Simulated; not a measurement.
**Mechanical response of NaBi (P4/mmm)**

```
Na Bi
1.0
     3.36517    0.00000    0.00000
     0.00000    3.36517    0.00000
     0.00000    0.00000    4.89502
Na Bi
1 1
Direct
  0.50000 0.50000 0.50000
  0.00000 0.00000 0.00000
```

The conventional cell has a = 3.365 Å, b = 3.365 Å, c = 4.895 Å, α = 90.00°, β = 90.00°, γ = 90.00°. Na (atom 1) is surrounded by 4 Na at 3.37 Å and 8 Bi at 3.41 Å. Around Bi (atom 2) lie 4 Bi at 3.37 Å and 8 Na at 3.41 Å.

Level of theory, where no other is named: PBEsol, all-electron LAPW, scalar-relativistic. k mesh 12×12×10, Fermi-Dirac smearing of 0.050 eV, basis error target 0.5 meV/atom. The cell was relaxed by PAW under this functional. This phase needn't be the one found at ambient conditions.

The cell is tetragonal and carries a residual pressure of 0.04 GPa at this level. Each strain component that symmetry leaves independent is applied at ±0.005, the ions relax wherever a strain frees them, and the stress (tension positive, GPa) is read. Shears are engineering strains, γ = 2ε.

| strain | size | σxx | σyy | σzz | σyz | σxz | σxy |
| --- | --- | --- | --- | --- | --- | --- | --- |
| xx | -0.005 | -0.4683 | -0.0925 | -0.1012 | 0.0000 | 0.0000 | 0.0000 |
| xx | +0.005 | 0.3606 | 0.0207 | 0.0371 | 0.0000 | 0.0000 | 0.0000 |
| zz | -0.005 | -0.1084 | -0.1084 | -0.3092 | 0.0000 | 0.0000 | 0.0000 |
| zz | +0.005 | 0.0299 | 0.0299 | 0.2355 | 0.0000 | 0.0000 | 0.0000 |
| yz | -0.005 | -0.0371 | -0.0366 | -0.0357 | -0.0573 | 0.0000 | 0.0000 |
| yz | +0.005 | -0.0371 | -0.0366 | -0.0357 | 0.0573 | 0.0000 | 0.0000 |
| xy | -0.005 | -0.0369 | -0.0369 | -0.0352 | 0.0000 | 0.0000 | -0.0556 |
| xy | +0.005 | -0.0369 | -0.0369 | -0.0352 | 0.0000 | 0.0000 | 0.0556 |

A central difference gives one constant, for example C11 ≈ (0.3606 − (-0.4683))/(0.01) = 82.9 GPa; the program then imposes the crystal's symmetry on the whole matrix.

Problem. What are the independent elastic constants?

Solution. C11 = 82.9, C12 = 11.3, C13 = 13.8, C33 = 54.5, C44 = 11.5, C66 = 11.1 GPa.

Problem. Is the crystal stable against homogeneous strain?

Solution. The least eigenvalue of the 6×6 matrix is 11.1 GPa, so yes.

Problem. What moduli does a random aggregate of grains have?

Solution. Voigt and Reuss bounds: B from 32.1 to 33.1 and G from 15.0 to 18.9 GPa; their means are B = 32.6 and G = 16.9 GPa. Then E = 9BG/(3B + G) = 43.3 GPa, ν = (3B − 2G)/(6B + 2G) = 0.279 and B/G = 1.93, on the ductile side of Pugh's 1.75 (a rule of thumb).

Problem. With the density of 6.949 g/cm³, how fast does sound travel, and what Debye temperature follows?

Solution. 

```json
{"direction": "x", "slow (m/s)": "1265", "middle (m/s)": "1284", "fast (m/s)": "3454"}
{"direction": "y", "slow (m/s)": "1265", "middle (m/s)": "1284", "fast (m/s)": "3454"}
{"direction": "z", "slow (m/s)": "1284", "middle (m/s)": "1284", "fast (m/s)": "2800"}
```

The mean of v⁻³ over directions and branches gives v_m = 1691 m/s and θ_D = (ħ/k_B) v_m (6π²n)^(1/3) = 166 K, n being atoms per volume. Young's modulus spans 30 to 79 GPa over directions, and the universal anisotropy index is 1.35.

Problem. How far do the constants move if PAW replaces LAPW in the same cell?

Solution. 

| constant | LAPW (GPa) | PAW (GPa) | difference |
| --- | --- | --- | --- |
| C11 | 82.9 | 82.6 | -0.3 |
| C12 | 11.3 | 11.4 | 0.1 |
| C13 | 13.8 | 13.9 | 0.1 |
| C33 | 54.5 | 54.4 | -0.1 |
| C44 | 11.5 | 11.5 | 0.0 |
| C66 | 11.1 | 11.2 | 0.1 |

Problem. How do the constants change if the ions are clamped to the homogeneous strain?

Solution. None moves by more than 0.3 GPa: by symmetry a homogeneous strain puts no force on these sites.

Caveats: responses of metals move with mesh and smearing; no spin-orbit coupling on heavy atoms; the frozen-core PAW files of the compared runs were fitted under PBE, their cores solved anew for this functional.

Run times: 3 timed runs behind this (PBEsol elastic-constant; inputs of 2 atoms) took 93 s to 7.4 min of wall time each, on one thread of Arm Neoverse V2. Launch command: `dft run input.yaml --threads 1 --pin off --max-ram 2560MiB --backend cpu --events-out ev --progress --plain --runs-dir out`. The hosts were shared, so the times are rough. The program was a development build.
